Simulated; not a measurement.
ThSb, DFT, PBE, all-electron LAPW, scalar-relativistic, run on 1 thread of Intel(R) Xeon(R) Platinum 8559C (Emerald Rapids) on a shared host.

The cell is COD entry 9008745, as deposited and not checked against the literature; nothing was relaxed. The listed cell was then made from it by scaling, straining or moving an atom.

Command: `dft run input.yaml --threads 1 --pin off --max-ram 2048MiB --backend cpu --events-out ev --progress --plain --runs-dir out`

```yaml
crystal:
  lattice:
    - [0.0, 3.1163055771, 3.1163055771]
    - [3.1163055771, 0.0, 3.1163055771]
    - [3.1163055771, 3.1163055771, 0.0]
  atoms:
    - { symbol: Th, position: [0.0, 0.0, 0.0] }
    - { symbol: Sb, position: [0.5, 0.5, 0.5] }
kpoints:
  mp_grid: { grid: [10, 10, 10] }
scf:
  occupations: { method: fermi_dirac, width: 0.05 }
hamiltonian:
  xc: pbe
  pseudopotentials: { kind: all_electron, lapw: { basis_error: 0.0005 } }
output:
  forces: true
  stress: true
  eigenvalues: true
```

Question: How large is the problem that the program sets up?

Answer: 47 irreducible k-points, 387 plane waves at Γ, 32 bands.

Question: Estimate the wall time and the peak memory.

Answer: 9.6 s of wall time for 9 SCF iterations, with a peak of 0.41 GiB. Times on shared machines scatter by tens of per cent.

Question: And the same cell and mesh by PAW (frozen-core files), asked for forces, stress, eigenvalues, efg, write_density, write_potential, elf, on the same hardware?

Answer: 4.6 s, peak memory 0.53 GiB.
